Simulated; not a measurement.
CaAs2Pd2:

```xyz
5
Lattice="-2.1549 2.1549 5.1134 2.1549 -2.1549 5.1134 2.1549 2.1549 -5.1134" Properties=species:S:1:pos:R:3 pbc="T T T"
Pd    2.1549    0.0000    2.5567
Pd    0.0000    2.1549    2.5567
As    0.0000    0.0000    6.3432
As    0.0000    0.0000    3.8836
Ca    0.0000    0.0000    0.0000
```

The cell is a database's computed one.

```yaml
Program: an electronic-structure code
Task: relaxation of cell and atoms
Functional: PBEsol
Dispersion: D3(BJ)
Potentials_or_basis: built-in PAW
Cutoff: "420 eV (not typed: the program's choice for these potentials)"
k_mesh: 9 × 9 × 9
Occupations: fermi-dirac, width 0.05 eV
Spin: no spin polarisation
```

At the start: volume 19.00 Å³/atom.

Question: How do energy, volume and symmetry change on relaxing?

Answer: It ends after 5 steps and the volume is 17.76 Å³/atom (-6.5 %); space group I4/mmm (No. 139, to 0.05 Å).

Step by step:
```csv
step,energy change (eV),largest force (eV/Å),volume (Å³)
1,0.0000,0.2340,94.98
2,-0.1286,0.2659,87.64
3,-0.1367,0.0198,88.99
4,-0.1370,0.0058,88.80
5,-0.1357,0.0060,88.80
```

Final structure:
```yaml
crystal:
  lattice:
    - [-2.10150, 2.10150, 5.02711]
    - [2.10150, -2.10150, 5.02711]
    - [2.10150, 2.10150, -5.02711]
  atoms:
    - { symbol: Pd, position: [0.25000, 0.75000, 0.50000] }
    - { symbol: Pd, position: [0.75000, 0.25000, 0.50000] }
    - { symbol: As, position: [0.61918, 0.61918, 0.00000] }
    - { symbol: As, position: [0.38082, 0.38082, 0.00000] }
    - { symbol: Ca, position: [0.00000, 0.00000, 0.00000] }
```

Caveat: the plane-wave basis is chosen anew once the cell has moved, so the energies of steps on either side of that aren't comparable; the PAW data sets come from PBE, with cores solved anew for the run's functional, which leaves a small shift of forces and pressure.

Run time: the PBEsol+D3(BJ) cell relaxation behind this (5 atoms in its input) took 21 s on 2 threads of Intel Xeon 6975P-C (Granite Rapids), with a peak memory of 0.64 GiB. The command was `dft run input.yaml --threads 2 --pin off --max-ram 5632MiB --backend cpu --events-out ev --progress --plain --runs-dir out`. The host was shared with other jobs. The program was a development build.
